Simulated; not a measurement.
# SnSb: stiffness from strained cells

How stiff is the crystal, and how unevenly? Runs: reference run (LAPW); ions clamped (LAPW); at 20 GPa (LAPW). Companion runs by PAW are cited.

Computed with an electronic-structure code (DFT PBEsol, all-electron LAPW, scalar-relativistic unless said, unless a step's input says otherwise).

1 further run of the same task is left out (it didn't finish).

## (1) Starting point

The structure is cubic, space group Fm-3m (No. 225). Conventional cell: a = 6.087 Å, b = 6.087 Å, c = 6.087 Å, α = 90.00°, β = 90.00°, γ = 90.00°. Sn (site symmetry m-3m) is surrounded by 6 Sb at 3.04 Å. Sb (site symmetry m-3m) is surrounded by 6 Sn at 3.04 Å.

As a file:

```
Sn Sb
1.0
     0.00000    3.04375    3.04375
     3.04375    0.00000    3.04375
     3.04375    3.04375    0.00000
Sn Sb
1 1
Direct
  0.00000 0.00000 0.00000
  0.50000 0.50000 0.50000
```

Cartesian axes are those of the input's lattice vectors. The structure goes back to a database entry.

## (2) Reference run, LAPW

input.yaml

```yaml
crystal:
  lattice:
    - [0.0, 3.04374813762, 3.04374813762]
    - [3.04374813762, 0.0, 3.04374813762]
    - [3.04374813762, 3.04374813762, 0.0]
  atoms:
    - { symbol: Sn, position: [0.0, 0.0, 0.0] }
    - { symbol: Sb, position: [0.5, 0.5, 0.5] }
kpoints:
  mp_grid: { grid: [12, 12, 12] }
scf:
  occupations: { method: fermi_dirac, width: 0.05 }
hamiltonian:
  xc: pbesol
  pseudopotentials: { kind: all_electron, lapw: { basis_error: 0.001 } }
elastic:
  mode: relaxed_ion
  stencil: two_point
  amplitude: 0.008
```

Run with:

```bash
$ dft run input.yaml --threads 1 --pin off --max-ram 2048MiB --backend cpu --events-out ev --progress --plain --runs-dir out
```

## (3) Ions clamped, LAPW

input.yaml: that of step 2 with these lines changed.

```diff
@@ -16,3 +16,3 @@
 elastic:
-  mode: relaxed_ion
+  mode: clamped_ion
   stencil: two_point
```

## (4) At 20 GPa, LAPW

input.yaml: that of step 3 with these lines changed.

```diff
@@ -2,5 +2,5 @@
   lattice:
-    - [0.0, 3.04374813762, 3.04374813762]
-    - [3.04374813762, 0.0, 3.04374813762]
-    - [3.04374813762, 3.04374813762, 0.0]
+    - [0.0, 2.84172648929, 2.84172648929]
+    - [2.84172648929, 0.0, 2.84172648929]
+    - [2.84172648929, 2.84172648929, 0.0]
   atoms:
@@ -16,3 +16,3 @@
 elastic:
-  mode: clamped_ion
+  mode: relaxed_ion
   stencil: two_point
```

(Steps that only read results are left out.)

What does the calculation give? Wanted: C11; C12; C44; bulk, shear and Young's modulus; Debye temperature from sound speeds; universal anisotropy index.

The runs gave:

| quantity | value |
| --- | --- |
| C11 (LAPW) | 133 GPa |
| C12 (LAPW) | 23 GPa |
| C44 (LAPW) | 10 GPa |
| bulk, shear and Young's modulus | 60, 22, 58 GPa |
| Debye temperature from sound speeds | 178 K |
| universal anisotropy index | 4.28 |

What this shows: All eigenvalues are positive, so the crystal is mechanically stable; by LAPW K = 60 and G = 22 GPa, K/G = 2.73, on the ductile side of Pugh's rough line at 1.75, which was drawn for metals. Young's modulus runs from 29 to 127 GPa with direction. PAW's constants lie within 0.1 GPa of LAPW's. Clamping the ions changes no constant by more than 1 GPa. At 20 GPa K rises to 146 GPa. Cautions: responses of metals move with mesh and smearing.

Timing: 6 timed runs behind this (PBEsol elastic-constant; inputs of 2 atoms) took 26 s to 2.7 min of wall time each (median 82 s), on one thread of Intel Xeon 6975P-C (Granite Rapids). The hosts were shared, so the times are rough. The program was a development build.
